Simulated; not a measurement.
## An elastic constant from a strain scan in P

Method: DFT PBE, scalar-relativistic, plane waves, PAW. Cutoff 420 eV, Γ-centred 24×24×12 k-points, Gaussian smearing of 0.15 eV. No spin polarisation. Energies are free energies at this smearing, counted from the undisturbed cell; pressure is positive in compression.

Reference structure (relaxed at this level; with this scan's settings it stands at -0.1 GPa; this simple cubic form isn't the usual structure):

```yaml
crystal:
  lattice:
    - [2.45861, 0.00000, 0.00517]
    - [0.00000, 2.45865, 0.00000]
    - [-0.01025, 0.00000, 4.84469]
  atoms:
    - { symbol: P, position: [0.00000, 0.00000, 0.25002] }
    - { symbol: P, position: [0.00000, 0.00000, 0.74998] }
```

The cell is strained by ε times the Voigt pattern (1, 0, 0, 0, 0, 0) (xx, yy, zz, yz, xz, xy; engineering shear) with fractional coordinates fixed. The cell holds 2 atoms in V0 = 29.29 Å³. The stress column is τ = (1/V0) dE/dε, got from the stress tensor σ (compression positive) at each point as −det(1 + εP) σ : P(1 + εP)⁻¹, with P the pattern as a tensor.

| ε | ΔE (meV/atom) | τ (GPa) |
| --- | --- | --- |
| -0.0600 | 40.317 | -19.319 |
| -0.0450 | 19.026 | -11.929 |
| -0.0300 | 6.915 | -6.091 |
| -0.0150 | 1.286 | -2.410 |
| 0.0000 | 0.000 | 0.552 |
| 0.0150 | 2.905 | 3.713 |
| 0.0300 | 10.171 | 6.855 |
| 0.0450 | 21.585 | 9.751 |
| 0.0525 | 28.730 | 11.081 |
| 0.0600 | ? | ? |

Problem. Which combination of elastic constants does this scan measure, and how large is it?

Solution. For small ε, τ = τ0 + Kε with K = pᵀCp, which for this pattern is C11 in the Cartesian frame shown. The parabola through τ at ε = -0.0150, 0 and 0.0150 has slope K = 204 GPa at zero. The energies per cell, E = NΔE, of the same two points give K = 2[E(ε₊)/ε₊ − E(ε₋)/ε₋]/[(ε₊ − ε₋)V0] = 204 GPa, in agreement.

Problem. Predict the withheld row at ε = 0.0600 from the harmonic law, and compare.

Solution. ΔE = V0(τ0 ε + Kε²/2)/N = 36.602 meV/atom and τ = 12.80 GPa. The calculation gives 36.744 meV/atom and 12.27 GPa, a miss of 0.4 % of the harmonic energy, so the harmonic law still holds on this side, though at ε = -0.0600 the energy lies 32 % above it.

In a metal these slopes depend on the k mesh and the smearing.

Cost: 10 runs of about 2.8 core-minutes in all, on Intel Xeon 6975P-C (Granite Rapids) (shared hosts).